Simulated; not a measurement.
The system is ZrNi.

```
Zr Ni
1.0
     1.63400   -4.96850    0.00000
     1.63400    4.96850    0.00000
     0.00000    0.00000    4.10100
Zr Ni
2 2
Direct
  0.36090 0.63910 0.75000
  0.63910 0.36090 0.25000
  0.08170 0.91830 0.75000
  0.91830 0.08170 0.25000
```

Base run:

| Item | Value |
| --- | --- |
| Program | unnamed code |
| Functional | LDA |
| Potentials or basis | all-electron LAPW, scalar-relativistic |
| Cutoff | 255 eV |
| Density cutoff | 1021 eV |
| Basis error allowed | 0.002 eV/atom |
| k mesh | 9 × 9 × 7 |
| Occupations | fermi-dirac, width 0.05 eV |
| Spin | collinear spin, ferromagnetic start |
| Starting moments | [0.0, 0.0, 1.0, 1.0] μB |

Its results: pressure -8.7 GPa; net moment 0.00 μB per cell; largest force 0.188 eV/Å.

**Question.** The run is repeated on the same cell with these changes: functional from LDA to PBEsol. What comes out?

**Answer.** Pressure -4.5 GPa; net moment 0.00 μB per cell; largest force 0.082 eV/Å.

PBEsol binds less tightly than LDA, so the same cell stands under more pressure.

Not every run made on this cell is shown here.

Wall time of the runs with 4 atoms in the input: LDA band structure, 78 s; PBEsol band structure, 79 s. They ran on 4 threads of Arm Neoverse V1. This isn't a like-for-like benchmark. The hosts were shared with other jobs. The program was a development build.
